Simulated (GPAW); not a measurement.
The system is Be.

```
CELL_PARAMETERS angstrom
-1.25312 1.25312 1.25312
1.25312 -1.25312 1.25312
1.25312 1.25312 -1.25312
ATOMIC_POSITIONS crystal
Be 0.00000 0.00000 0.00000
```

This isn't the form of Be at room conditions, which is hcp.

| Item | Value |
| --- | --- |
| Program | GPAW 26.7.0 |
| Task | relaxation of cell and atoms |
| Functional | LDA |
| Potentials or basis | the program's PAW data sets (release 1.2.1) made for this functional |
| Cutoff | 800 eV |
| Basis | pw |
| k mesh | 15 × 15 × 15 |
| Occupations | gaussian, width 0.01 eV |
| Spin | no spin polarisation |

At the start: pressure -5.2 GPa; volume 7.87 Å³/atom.

Problem. How do energy, volume and symmetry change on relaxing?

Solution. Over 3 steps the energy falls by 5.4 meV/atom and the volume is 7.54 Å³/atom (-4.2 %); space group Im-3m (No. 229, to 0.05 Å).

Step by step:
```csv
step,energy change (eV),largest force (eV/Å),pressure (GPa),volume (Å³)
1,0.0000,0.0000,-5.20,7.87
2,-0.0024,0.0000,-3.92,7.79
3,-0.0054,0.0000,0.12,7.54
```

Final structure:
```
Be
1.0
    -1.23531    1.23531    1.23531
     1.23531   -1.23531    1.23531
     1.23531    1.23531   -1.23531
Be
1
Cartesian
  0.0000 0.0000 0.0000
```

Caveat: the real-space grid changes only in steps as the cell moves.

Cost: the LDA cell relaxation behind this took 16 s of wall time on one thread of Arm Neoverse V1. The host was shared, so the time is rough.
